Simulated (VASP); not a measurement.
# Si (Fd-3m) in VASP: a series of runs, part 3 of 3

VASP 6.6.1.

## (6) Single point, PBE (grid = ENCUT=350 dk=0.9 cell=3x3x2 ISMEAR=0 SIGMA=0.05 LREAL=Auto EDIFF=1e-06)

Contents of INCAR:

```
SYSTEM = Si
PREC = Accurate
ENCUT = 350
EDIFF = 1E-6
ISMEAR = 0
SIGMA = 0.05
LREAL = Auto
LASPH = .TRUE.
NELM = 120
ALGO = Fast
ISIF = 2
LWAVE = .FALSE.
LCHARG = .FALSE.
GGA = PE
NBANDS = 84
NCORE = 1
KPAR = 2
```

Contents of KPOINTS:

```
Automatic mesh
0
G
  1 1 2
  0 0 0
```

Contents of POSCAR:

```
Si
1.0
    0.0000000000      8.1655535595      8.1655535595
    8.1655535595      0.0000000000      8.1655535595
    5.4437023730      5.4437023730      0.0000000000
Si
36
Direct
    0.1666666667      0.1666666667      0.2500000000
    0.1666666667      0.1666666667      0.7500000000
    0.1666666667      0.5000000000      0.2500000000
    0.1666666667      0.5000000000      0.7500000000
    0.1666666667      0.8333333333      0.2500000000
    0.1666666667      0.8333333333      0.7500000000
    0.5000000000      0.1666666667      0.2500000000
    0.5000000000      0.1666666667      0.7500000000
    0.5000000000      0.5000000000      0.2500000000
    0.5000000000      0.5000000000      0.7500000000
    0.5000000000      0.8333333333      0.2500000000
    0.5000000000      0.8333333333      0.7500000000
    0.8333333333      0.1666666667      0.2500000000
    0.8333333333      0.1666666667      0.7500000000
    0.8333333333      0.5000000000      0.2500000000
    0.8333333333      0.5000000000      0.7500000000
    0.8333333333      0.8333333333      0.2500000000
    0.8333333333      0.8333333333      0.7500000000
    0.2500000000      0.2500000000      0.3750000000
    0.2500000000      0.2500000000      0.8750000000
    0.2500000000      0.5833333333      0.3750000000
    0.2500000000      0.5833333333      0.8750000000
    0.2500000000      0.9166666667      0.3750000000
    0.2500000000      0.9166666667      0.8750000000
    0.5833333333      0.2500000000      0.3750000000
    0.5833333333      0.2500000000      0.8750000000
    0.5833333333      0.5833333333      0.3750000000
    0.5833333333      0.5833333333      0.8750000000
    0.5833333333      0.9166666667      0.3750000000
    0.5833333333      0.9166666667      0.8750000000
    0.9166666667      0.2500000000      0.3750000000
    0.9166666667      0.2500000000      0.8750000000
    0.9166666667      0.5833333333      0.3750000000
    0.9166666667      0.5833333333      0.8750000000
    0.9166666667      0.9166666667      0.3750000000
    0.9166666667      0.9166666667      0.8750000000
```

Potentials or basis: VASP PAW PBE potentials, release 64 (Si).

Run with:

```bash
$ cat potpaw_PBE.64/Si/POTCAR > POTCAR
$ mpirun -np 4 vasp_std > vasp.out
```

OUTCAR:

```text
SYSTEM = Si
   PREC = Accurate
   ENCUT = 350
   EDIFF = 1E-6
   ISMEAR = 0
   LREAL = Auto
   LASPH = .TRUE.
   NELM = 120
   ISIF = 2
   GGA = PE

 Found      2 irreducible k-points:

 Following reciprocal coordinates:
            Coordinates               Weight
  0.000000  0.000000  0.000000      1.000000
  0.000000  0.000000  0.500000      1.000000
   k-points           NKPTS =      2   k-points in BZ     NKDIM =      2   number of bands    NBANDS=     84
   number of dos      NEDOS =    301   number of ions     NIONS =     36
   total plane-waves  NPLWV = 235200
   dimension x,y,z NGX =    70 NGY =   70 NGZ =   48
   dimension x,y,z NGXF=   140 NGYF=  140 NGZF=   96
   ions per type =              36
   NGX,Y,Z   is equivalent  to a cutoff of  10.08, 10.08, 10.37 a.u.
   NGXF,Y,Z  is equivalent  to a cutoff of  20.15, 20.15, 20.73 a.u.
 SYSTEM =  Si
   PREC   = accura    normal or accurate (medium, high low for compatibility)
   ISTART =      0    job   : 0-new  1-cont  2-samecut
   ICHARG =      2    charge: 1-file 2-atom 10-const
   ISPIN  =      1    spin polarized calculation?
   LNONCOLLINEAR =      F non collinear calculations
   LSORBIT =      F    spin-orbit coupling
   LASPH  =      T    aspherical Exc in radial PAW
   ENCUT  =  350.0 eV  25.72 Ry    5.07 a.u.  17.62 17.62 11.74*2*pi/ulx,y,z
   NELM   =    120;   NELMIN=  2; NELMDL= -5     # of ELM steps
   EDIFF  = 0.1E-05   stopping-criterion for ELM
   LREAL  =      T    real-space projection
   EDIFFG = 0.1E-04   stopping-criterion for IOM
   NSW    =      0    number of steps for IOM
   IBRION =     -1    ionic relax: 0-MD 1-quasi-New 2-CG
   NFREE  =      0    steps in history (QN), initial steepest desc. (CG)
   ISIF   =      2    stress and relaxation
   ISYM   =      2    0-nonsym 1-usesym 2-fastsym
   POTIM  = 0.5000    time-step for ionic-motion
   TEBEG  =    0.0;   TEEND  =   0.0 temperature during run
   PSTRESS=    0.0 pullay stress
   NELECT =     144.0000    total number of electrons
   NUPDOWN=      -1.0000    fix difference up-down
   EMIN   =  10.00;   EMAX   =-10.00  energy-range for DOS
   EFERMI =   0.00;   METHOD = LEGACY
   ISMEAR =     0;   SIGMA  =   0.05  broadening in eV -4-tet -1-fermi 0-gaus
   EFERMI_NEDOS =   21; number of points for ismear=-14 and -15
   IALGO  =     68    algorithm
   IMIX   =      4    mixing-type and parameters
     AMIX     =   0.40;   BMIX     =  1.00
     AMIX_MAG =   1.60;   BMIX_MAG =  1.00
  volume/ion in A,a.u.               =      20.16       136.08
  Fermi-wavevector in a.u.,A,eV,Ry     =   0.954766  1.804247 12.402783  0.911579
  Thomas-Fermi vector in A             =   2.083543
   LORBIT       =      0    0 simple, 1 ext, 2 COOP (PROOUT), +10 PAW based schemes
   GGA     = PE    functional components
   LHFCALC =     F    Hartree Fock is set to
   AEXX    =    0.0000 exact exchange contribution
   IVDW    =     0    specifies the selected vdW correction
   LEPSILON=     F    determine dielectric tensor
   LRPA    =     F    only Hartree local field effects (RPA)
 non-spin polarized calculation
 RMM-DIIS sequential band-by-band and
 Gauss-broadening in eV      SIGMA  =   0.05
  energy-cutoff  :      350.00
  volume of cell :      725.93
 maximum number of plane-waves:     10855
 NGX is ok and might be reduce to    70
   NGX = 35   NGY = 35   NGZ = 23

 number of electron     143.9999994 magnetization

 Free energy of the ion-electron system (eV)
  ---------------------------------------------------
  ext. energy  EPLUGINS =         0.00000000
  ---------------------------------------------------
  free energy    TOTEN  =      -189.18013251 eV

  energy without entropy =     -189.18013251  energy(sigma->0) =     -189.18013251

 E-fermi :   6.0704     XC(G=0):  -9.3470

 val. band max:        5.8248889005   @ k =   0.0000   0.0000   0.0000
 cond. band min:       6.5292761279   @ k =   0.0000   0.0000   0.0000
 fundamental gap:      0.7043872274
 Fermi energy:         6.0703564501

 k-point     1 :       0.0000    0.0000    0.0000
  band No.  band energies     occupation
      1      -6.1089      2.00000
      2      -4.7389      2.00000
      3      -4.7389      2.00000
      4      -4.7389      2.00000
      5      -4.7389      2.00000
      6      -4.2145      2.00000
[... 76 lines left out ...]
     83       7.5458      0.00000
     84       7.5466      0.00000

 k-point     2 :       0.0000    0.0000    0.5000
  band No.  band energies     occupation
      1      -5.3144      2.00000
      2      -5.3144      2.00000
      3      -4.8623      2.00000
      4      -4.8623      2.00000
      5      -4.5977      2.00000
      6      -4.5977      2.00000
[... 76 lines left out ...]
     83       7.8686      0.00000
     84       8.0019      0.00000

------------------------ aborting loop because EDIFF is reached ----------------------------------------

  FORCE on cell =-STRESS in cart. coord.  units (eV):
  Direction    XX          YY          ZZ          XY          YZ          ZX
  --------------------------------------------------------------------------------------
  -------------------------------------------------------------------------------------
  Total        9.5724541      9.5724541      9.6648222     -7.3646230      7.6795932      7.6795932
  in kB       21.1270199     21.1270199     21.3308823    -16.2541951     16.9493545     16.9493546
  external PRESSURE =      21.1949740 kB  Pullay stress =       0.0000000 kB

 VOLUME and BASIS-vectors are now :
 -----------------------------------------------------------------------------
  energy-cutoff  :      350.00
  volume of cell :      725.93
      direct lattice vectors                 reciprocal lattice vectors
     0.000000000  8.165553559  8.165553559    -0.061232836  0.061232836  0.061232836
     8.165553559  0.000000000  8.165553559     0.061232836 -0.061232836  0.061232836
     5.443702373  5.443702373  0.000000000     0.091849254  0.091849254 -0.091849254

 POSITION                                       TOTAL-FORCE (eV/Angst)
 -----------------------------------------------------------------------------------
      2.72185      2.72185      2.72185        -0.031971     -0.031971      0.020125
      5.44370      5.44370      2.72185        -0.031971     -0.031971      0.020125
      5.44370      2.72185      5.44370        -0.031971     -0.031971      0.020125
      8.16555      5.44370      5.44370        -0.031971     -0.031971      0.020125
      8.16555      2.72185      8.16555        -0.031971     -0.031971      0.020125
     10.88740      5.44370      8.16555        -0.031971     -0.031971      0.020125
[... 28 lines left out ...]
      9.52648      9.52648     14.97018         0.031971      0.031971     -0.020125
     12.24833     12.24833     14.97018         0.031971      0.031971     -0.020125
 -----------------------------------------------------------------------------------
    total drift:                                0.000000      0.000000      0.000001

  FREE ENERGIE OF THE ION-ELECTRON SYSTEM (eV)
  ---------------------------------------------------
  free  energy   TOTEN  =      -189.1801325065 eV

  energy  without entropy=     -189.1801325065  energy(sigma->0) =     -189.18013251
```

It took 90 s on 4 MPI ranks of Intel Xeon Platinum 8375C at 2.90GHz (Ice Lake), shared host; peak memory 0.35 GiB.

The run converged, but some of its settings lie outside the range that counts as converged, so its numbers aren't taken as properties of the crystal.

Results:

```yaml
Free_energy: -189.1801 eV
Pressure: 2.1 GPa
Band_gap_on_the_k_mesh: 0.70 eV
```

Caveat: the k mesh is coarse (spacing up to 0.67 Å⁻¹), so the values aren't converged; an odd mesh through Γ misses points on the zone boundary, where band edges often lie; the run breaks the cell's symmetry a little.
